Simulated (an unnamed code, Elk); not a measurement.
## Mg2Sn: Fourier components of the all-electron density

```
Mg Sn
1.0
     0.00000    3.37950    3.37950
     3.37950    0.00000    3.37950
     3.37950    3.37950    0.00000
Mg Sn
2 1
Direct
  0.25000 0.25000 0.25000
  0.75000 0.75000 0.75000
  0.00000 0.00000 0.00000
```

Atom numbers follow the list: Mg1, Mg2, Sn3.

The cell is COD entry 1537878, as deposited and not checked against the literature; nothing was relaxed.

Spin–orbit coupling is left out, though it moves levels of the heavy atoms by tenths of an eV or more.

Level of theory: Elk 11.2.3 with local patches, DFT, PBE, all-electron APW+lo, Dirac cores, scalar-relativistic bands.

The runs use a Γ-centred 9×9×9 k mesh, Fermi–Dirac smearing of 0.0272 eV, R·Kmax = 8 on the mean sphere radius, lmax = 10, no spin polarisation; Elk's stock basis has no local orbital for empty d or f shells, so empty levels can lie too high; the unnamed code's LAPW agrees with Elk's plain run of this crystal in finding no gap (where the two part, Elk's levels and gaps are left out).

|F| is in electrons for the cell listed above (3 atoms), for atoms at rest (no thermal factor, no anomalous dispersion); h k l refer to that cell's reciprocal vectors, one member of each set of equal d and |F|.

```tsv
h k l	count	d (Å)	sin θ/λ (1/Å)	F modulus (e)
1 1 1	8	3.9023	0.128	44.88
0 1 1	6	3.3795	0.148	24.53
1 2 1	12	2.3897	0.209	56.72
0 1 2	24	2.0379	0.245	37.51
2 0 0	8	1.9512	0.256	21.06
2 2 0	6	1.6897	0.296	49.88
3 1 1	24	1.5506	0.322	33.65
1 -1 -2	24	1.5114	0.331	19.09
2 3 3	24	1.3797	0.362	?
3 1 3	24	1.3008	0.384	30.70
0 0 3	8	1.3008	0.384	30.71
0 2 -2	12	1.1948	0.418	41.17
4 1 2	48	1.1425	0.438	?
1 -3 0	24	1.1265	0.444	16.89
3 3 0	6	1.1265	0.444	16.89
4 1 3	24	1.0687	0.468	38.04
4 1 0	24	1.0307	0.485	26.65
4 2 0	24	1.0190	0.491	16.20
4 0 0	8	0.9756	0.513	35.49
0 3 4	24	0.9464	0.528	25.19
3 -2 0	24	0.9464	0.528	25.19
3 5 2	24	0.9373	0.533	?
1 5 2	48	0.9032	0.554	33.36
1 0 -4	24	0.8799	0.568	23.98
4 -1 2	48	0.8799	0.568	23.98
0 4 4	6	0.8449	0.592	31.58
2 2 -3	24	0.8257	0.606	22.97
5 4 5	24	0.8196	0.610	14.91
4 -1 3	24	0.8196	0.610	14.91
3 0 -3	12	0.7966	0.628	30.06
```

(1) Fill in the row 3 5 2.

(2) Fill in the row 2 3 3.

(3) Fill in the row 4 1 2.

(4) What is F(000)?

Answers

(1) |F| = 15.67 e.

(2) |F| = 45.03 e.

(3) |F| = 28.45 e.

(4) The number of electrons in the cell, 74.

Wall time of the runs with 3 atoms in the input: unnamed code, 35 s. They ran on one thread (processor not recorded). The unnamed code was a development build.
